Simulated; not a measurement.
What is wrong with this input? (TiSi)

Intended: TiSi, PBEsol, plane waves and PAW. The input:

```yaml
crystal:
  lattice:
    - [3.798949, 0.0, 0.0]
    - [0.0, 1.806697, 2.139481]
    - [0.0, -1.806697, 2.139481]
  atoms:
    - { symbol: Ti, position: [0.0, 0.044836, 0.044836], spin: 2.0 }
    - { symbol: Si, position: [0.5, 0.556664, 0.556664] }
basis:
  ecutwfc: 420
kpoints:
  mp_grid: { grid: [12, 16, 16] }
hamiltonian:
  xc: pbesol
scf:
  occupations: { method: gaussian, width: 0.1 }
output:
  forces: true
  stress: true
  eigenvalues: true
  populations: true
magnetization:
  spin_polarized: false
```

Command:

```bash
dft run input.yaml --threads 1 --pin off --max-ram 2560MiB --backend cpu --events-out ev --progress --plain --runs-dir out
```

The program printed:

```text
Error: inconsistent input (magnetization.spin_polarized): false but per-atom `spin:`, `per_species`, `initial_magnetization`, `magnetic_field`, or `spin_locking` is set
```

Question: What is the cause?
A. Starting moments without spin polarisation
B. Two atoms' positions swapped
C. A key that the program doesn't know
D. A Hubbard U on a shell that the atom lacks
E. A cutoff meant in rydberg typed as eV

Answer: A. Moments need two spin channels. The cure is the moments removed, as this run is meant to be without spin (a magnetic crystal would need spin polarisation switched on instead).

The change to the input:

```diff
 crystal:
   atoms:
-    - { symbol: Ti, position: [0.0, 0.044836, 0.044836], spin: 2.0 }
+    - { symbol: Ti, position: [0.0, 0.044836, 0.044836] }
-magnetization:
-  spin_polarized: false
```

With the mended input the run converges and gives a largest force of 0.036 eV/Å, no gap.

The mended run took 45 s on 1 thread of Intel(R) Xeon(R) Processor @ 2.50GHz (Skylake/Cascade Lake), with other jobs on the host, peak memory 0.52 GiB.